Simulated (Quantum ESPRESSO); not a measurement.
# TaRu (P1) in Quantum ESPRESSO: convergence with SCF threshold

Aim: find how far SCF threshold must go before the results for TaRu settle, at PBE. This setting moves, with any that are tied to it; all else stays.

Program: Quantum ESPRESSO 7.5. These are calculated values, not measurements. Logs are shortened: lines on timing, memory, paths and dates and some standing lists are left out, and cuts for length are marked.

## 1. The cell of the first run

The typed cell holds 2 atoms: a = 3.053 Å, b = 3.053 Å, c = 3.389 Å, α = 90.00°, β = 90.00°, γ = 90.00°.

The cell isn't the ideal one: atoms moved at random, drawn with an rms of 0.15 Å.

## 2. With SCF threshold 0.001 Ry

pw.in

```
&CONTROL
  calculation = 'scf'
  prefix = 'pwscf'
  outdir = './tmp'
  pseudo_dir = './pseudo'
  tprnfor = .true.
  tstress = .true.
  disk_io = 'nowf'
/
&SYSTEM
  ibrav = 0
  nat = 2
  ntyp = 2
  ecutwfc = 84
  nbnd = 22
  occupations = 'smearing'
  smearing = 'mv'
  degauss = 0.00367493
/
&ELECTRONS
  conv_thr = 0.001
  electron_maxstep = 120
  mixing_beta = 0.5
/
ATOMIC_SPECIES
Ta   180.9479 Ta.upf
Ru   101.0700 Ru.upf
CELL_PARAMETERS angstrom
   3.0530000000    0.0000000000    0.0000000000
   0.0000000000    3.0530000000    0.0000000000
   0.0000000000    0.0000000000    3.3890000000
ATOMIC_POSITIONS crystal
Ta     0.4285560000    0.4526630000    0.5116390000
Ru    -0.0210180000    0.0089580000   -0.0023830000
K_POINTS automatic
6 6 6 0 0 0
```

Potentials or basis: PseudoDojo 0.5 SR PBE standard.

Command:

```bash
> OMP_NUM_THREADS=1 pw.x -in pw.in > pw.out
```

pw.out:

```text
This program is part of the open-source Quantum ESPRESSO suite
     for quantum simulation of materials; please cite
         "P. Giannozzi et al., J. Phys.:Condens. Matter 21 395502 (2009);
         "P. Giannozzi et al., J. Phys.:Condens. Matter 29 465901 (2017);
         "P. Giannozzi et al., J. Chem. Phys. 152 154105 (2020);
     in publications or presentations arising from this work. More details at

     G-vector sticks info
     --------------------
     sticks:   dense  smooth     PW     G-vecs:    dense   smooth      PW
     Sum         885     885    277                22161    22161    3673

     Using Slab Decomposition

     bravais-lattice index     =            0
     lattice parameter (alat)  =       5.7693  a.u.
     unit-cell volume          =     213.1679 (a.u.)^3
     number of atoms/cell      =            2
     number of atomic types    =            2
     number of electrons       =        29.00
     number of Kohn-Sham states=           22
     kinetic-energy cutoff     =      84.0000  Ry
     charge density cutoff     =     336.0000  Ry
     scf convergence threshold =      1.0E-03
     mixing beta               =       0.5000
     number of iterations used =            8  plain     mixing
     Exchange-correlation= PBE
                           (   1   4   3   4   0   0   0)

     celldm(1)=   5.769334  celldm(2)=   0.000000  celldm(3)=   0.000000
     celldm(4)=   0.000000  celldm(5)=   0.000000  celldm(6)=   0.000000

     crystal axes: (cart. coord. in units of alat)
               a(1) = (   1.000000   0.000000   0.000000 )
               a(2) = (   0.000000   1.000000   0.000000 )
               a(3) = (   0.000000   0.000000   1.110056 )

     reciprocal axes: (cart. coord. in units 2 pi/alat)
               b(1) = (  1.000000  0.000000  0.000000 )
               b(2) = (  0.000000  1.000000  0.000000 )
               b(3) = (  0.000000  0.000000  0.900856 )

     PseudoPot. # 1 for Ta read from file:
     Ta.upf
     Pseudo is Norm-conserving + core correction, Zval = 13.0
     Generated using ONCVPSP code by D. R. Hamann
     Using radial grid of 1450 points,  8 beta functions with:
                l(1) =   0
                l(2) =   0
                l(3) =   1
                l(4) =   1
                l(5) =   2
                l(6) =   2
                l(7) =   3
                l(8) =   3

     PseudoPot. # 2 for Ru read from file:
     Ru.upf
     Pseudo is Norm-conserving + core correction, Zval = 16.0
     Generated using ONCVPSP code by D. R. Hamann
     Using radial grid of 1584 points,  6 beta functions with:
                l(1) =   0
                l(2) =   0
                l(3) =   1
                l(4) =   1
                l(5) =   2
                l(6) =   2

     atomic species   valence    mass     pseudopotential
     Ta               13.00   180.94790     Ta( 1.00)
     Ru               16.00   101.07000     Ru( 1.00)

     No symmetry found

   Cartesian axes

     site n.     atom                  positions (alat units)
         1        Ta     tau(   1) = (   0.4285560   0.4526630   0.5679478  )
         2        Ru     tau(   2) = (  -0.0210180   0.0089580  -0.0026453  )

     number of k points=   112  Marzari-Vanderbilt smearing, width (Ry)=  0.0037

     Number of k-points >= 100: set verbosity='high' to print them.

     Dense  grid:    22161 G-vectors     FFT dimensions: (  36,  36,  40)

     Initial potential from superposition of free atoms

     starting charge      28.9983, renormalised to      29.0000
     Starting wfcs are   20 randomized atomic wfcs +    2 random wfcs

     Self-consistent Calculation

     iteration #  1     ecut=    84.00 Ry     beta= 0.50
     Davidson diagonalization with overlap
     ethr =  1.00E-02,  avg # of iterations =  3.3

     total energy              =    -332.26948662 Ry
     estimated scf accuracy    <       0.32468009 Ry

     iteration #  2     ecut=    84.00 Ry     beta= 0.50
     Davidson diagonalization with overlap
     ethr =  1.12E-03,  avg # of iterations =  2.0

     total energy              =    -332.22810338 Ry
     estimated scf accuracy    <       1.36834039 Ry

     iteration #  3     ecut=    84.00 Ry     beta= 0.50
     Davidson diagonalization with overlap
     ethr =  1.12E-03,  avg # of iterations =  2.0

     total energy              =    -332.40092235 Ry
     estimated scf accuracy    <       0.01845588 Ry

     iteration #  4     ecut=    84.00 Ry     beta= 0.50
     Davidson diagonalization with overlap
     ethr =  6.36E-05,  avg # of iterations =  2.2

     End of self-consistent calculation

     Number of k-points >= 100: set verbosity='high' to print the bands.

     the Fermi energy is    21.4693 ev

!    total energy              =    -332.40275574 Ry
     estimated scf accuracy    <       0.00040747 Ry
     smearing contrib. (-TS)   =      -0.00004896 Ry
     internal energy E=F+TS    =    -332.40270678 Ry

     The total energy is F=E-TS. E is the sum of the following terms:
     one-electron contribution =     -59.05698323 Ry
     hartree contribution      =      47.41558867 Ry
     xc contribution           =     -63.80012966 Ry
     ewald contribution        =    -256.96118257 Ry

     convergence has been achieved in   4 iterations

     Forces acting on atoms (cartesian axes, Ry/au):

     atom    1 type  1   force =     0.03357924    0.03699764   -0.01121384
     atom    2 type  2   force =    -0.03357924   -0.03699764    0.01121384

     Total force =     0.072417     Total SCF correction =     0.010989
     SCF correction compared to forces is large: reduce conv_thr to get better values

     Computing stress (Cartesian axis) and pressure

          total   stress  (Ry/bohr**3)                   (kbar)     P=       70.28
   0.00046219   0.00008903  -0.00002858           67.99       13.10       -4.20
   0.00008903   0.00044758  -0.00002345           13.10       65.84       -3.45
  -0.00002858  -0.00002345   0.00052356           -4.20       -3.45       77.02

=------------------------------------------------------------------------------=
   JOB DONE.
=------------------------------------------------------------------------------=
```

Wall time 44 s (1 thread of Arm Neoverse V1, shared host); peak memory 0.16 GiB.

What came out:

```
Free energy            : -4522.5699 eV
Pressure               : 7.0 GPa
Largest force          : 1.317 eV/Å
Band gap on the k mesh : none (metal or under the smearing width)
```

## 3. With SCF threshold 0.0001 Ry

Changes to pw.in since step 2:

```diff
@@ -20,3 +20,3 @@
 &ELECTRONS
-  conv_thr = 0.001
+  conv_thr = 0.0001
   electron_maxstep = 120
```

Potentials or basis: PseudoDojo 0.5 SR PBE standard.

Command:

```bash
> OMP_NUM_THREADS=1 pw.x -in pw.in > pw.out
```

Wall time 54 s (1 thread of Arm Neoverse V1, shared host); peak memory 0.16 GiB.

What came out:

* Free energy: -4522.5706 eV
* Pressure: 8.2 GPa
* Largest force: 1.344 eV/Å
* Band gap on the k mesh: none (metal or under the smearing width)

## 4. With SCF threshold 1e-05 Ry

Changes to pw.in since step 3:

```diff
@@ -20,3 +20,3 @@
 &ELECTRONS
-  conv_thr = 0.0001
+  conv_thr = 1d-05
   electron_maxstep = 120
```

Command:

```bash
> OMP_NUM_THREADS=1 pw.x -in pw.in > pw.out
```

Run time: 63 s. Hardware: 1 thread of Arm Neoverse V1, shared host; peak memory 0.16 GiB.

What came out:

```yaml
Free_energy: -4522.5707 eV
Pressure: 7.2 GPa
Largest_force: 1.349 eV/Å
Band_gap_on_the_k_mesh: none (metal or under the smearing width)
```

## 5. With SCF threshold 1e-06 Ry

Changes to pw.in since step 4:

```diff
@@ -20,3 +20,3 @@
 &ELECTRONS
-  conv_thr = 1d-05
+  conv_thr = 1d-06
   electron_maxstep = 120
```

Command:

```bash
> OMP_NUM_THREADS=1 pw.x -in pw.in > pw.out
```

It took 62 s on 1 thread of Arm Neoverse V1, shared host; peak memory 0.16 GiB.

What came out:

```
Free energy            : -4522.5707 eV
Pressure               : 7.2 GPa
Largest force          : 1.349 eV/Å
Band gap on the k mesh : none (metal or under the smearing width)
```

## 6. With SCF threshold 1e-07 Ry

Changes to pw.in since step 5:

```diff
@@ -20,3 +20,3 @@
 &ELECTRONS
-  conv_thr = 1d-06
+  conv_thr = 1d-07
   electron_maxstep = 120
```

Potentials or basis: PseudoDojo 0.5 SR PBE standard.

Command:

```bash
> OMP_NUM_THREADS=1 pw.x -in pw.in > pw.out
```

Wall time 71 s (1 thread of Arm Neoverse V1, shared host); peak memory 0.16 GiB.

It converged, with:

```
Free energy            : -4522.5707 eV
Pressure               : 7.1 GPa
Largest force          : 1.348 eV/Å
Band gap on the k mesh : none (metal or under the smearing width)
```

## 7. With SCF threshold 1e-08 Ry

Changes to pw.in since step 6:

```diff
@@ -20,3 +20,3 @@
 &ELECTRONS
-  conv_thr = 1d-07
+  conv_thr = 1d-08
   electron_maxstep = 120
```

Command:

```bash
> OMP_NUM_THREADS=1 pw.x -in pw.in > pw.out
```

Wall time 79 s (1 thread of Arm Neoverse V1, shared host); peak memory 0.16 GiB.

Results (log left out):

- Free energy: -4522.5707 eV
- Pressure: 7.2 GPa
- Largest force: 1.347 eV/Å
- Band gap on the k mesh: none (metal or under the smearing width)

## 8. With SCF threshold 1e-10 Ry

Changes to pw.in since step 7:

```diff
@@ -20,3 +20,3 @@
 &ELECTRONS
-  conv_thr = 1d-08
+  conv_thr = 1d-10
   electron_maxstep = 120
```

Command:

```bash
> OMP_NUM_THREADS=1 pw.x -in pw.in > pw.out
```

Run time: 87 s. Hardware: 1 thread of Arm Neoverse V1, shared host; peak memory 0.16 GiB.

The run converged. Its results:

- Free energy: -4522.5707 eV
- Pressure: 7.2 GPa
- Largest force: 1.347 eV/Å
- Band gap on the k mesh: none (metal or under the smearing width)

## 9. With SCF threshold 1e-12 Ry

Changes to pw.in since step 8:

```diff
@@ -20,3 +20,3 @@
 &ELECTRONS
-  conv_thr = 1d-10
+  conv_thr = 1d-12
   electron_maxstep = 120
```

Potentials or basis: PseudoDojo 0.5 SR PBE standard.

Command:

```bash
> OMP_NUM_THREADS=1 pw.x -in pw.in > pw.out
```

Wall time 1.7 min (1 thread of Arm Neoverse V1, shared host); peak memory 0.16 GiB.

The run converged. Its results:

```yaml
Free_energy: -4522.5707 eV
Pressure: 7.2 GPa
Largest_force: 1.347 eV/Å
Band_gap_on_the_k_mesh: none (metal or under the smearing width)
```

## 10. Result

| SCF threshold | energy less the tightest run, at zero smearing (meV/atom) | pressure (GPa) | largest force (eV/Å) | SCF cycles | CPU time (s) | peak memory (GiB) |
| --- | --- | --- | --- | --- | --- | --- |
| 0.001 Ry | 0.42 | 7.03 | 1.317 | 4 | 44 | 0.16 |
| 0.0001 Ry | 0.04 | 8.23 | 1.344 | 5 | 54 | 0.16 |
| 1e-05 Ry | 0.00 | 7.15 | 1.349 | 6 | 63 | 0.16 |
| 1e-06 Ry | 0.00 | 7.15 | 1.349 | 6 | 62 | 0.16 |
| 1e-07 Ry | 0.00 | 7.11 | 1.348 | 7 | 71 | 0.16 |
| 1e-08 Ry | 0.00 | 7.15 | 1.347 | 8 | 79 | 0.16 |
| 1e-10 Ry | 0.00 | 7.15 | 1.347 | 9 | 87 | 0.16 |
| 1e-12 Ry | 0.00 | 7.15 | 1.347 | 11 | 100 | 0.16 |

Against the tightest run, the energy stays within 1 meV/atom from 0.001 Ry on; the pressure stays within 0.1 GPa from 1e-05 Ry on; the largest force stays within 0.005 eV/Å from 0.0001 Ry on. The tightest run that finished is the yardstick and may itself not be fully converged.
